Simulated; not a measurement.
The system is CuO.

```
Cu O
1.0
     2.87950    0.00000    0.00000
     0.03907    2.87928    0.00000
     0.01750    0.01724    5.17634
Cu O
2 2
Direct
  0.00000 0.50000 0.00000
  0.50000 0.00000 0.50000
  0.99842 0.00167 0.74989
  0.00158 0.99833 0.25011
```

The cell comes from a database or a generator and needn't be the stable form of this composition.

Base run:

* Program: an electronic-structure code
* Functional: PBEsol
* Potentials or basis: all-electron LAPW, scalar-relativistic
* Cutoff: 413 eV (chosen from the basis error)
* Basis error allowed: 0.002 eV/atom
* k mesh: 9 × 9 × 5
* Occupations: fermi-dirac, width 0.05 eV
* Spin: no spin polarisation

Its results: pressure -2.0 GPa; largest force 0.013 eV/Å.

Task: The run is repeated on the same cell with these changes: functional from PBEsol to r2SCAN. What comes out?

Result: Pressure -0.7 GPa; largest force 0.012 eV/Å.

Caveats: the run has no spin polarisation.

Wall time of the runs with 4 atoms in the input: PBEsol band structure, 78 s; r2SCAN band structure, 87 s. They ran on 2 threads of Arm Neoverse V1. This isn't a like-for-like benchmark. The hosts were shared, and the program was a development build.
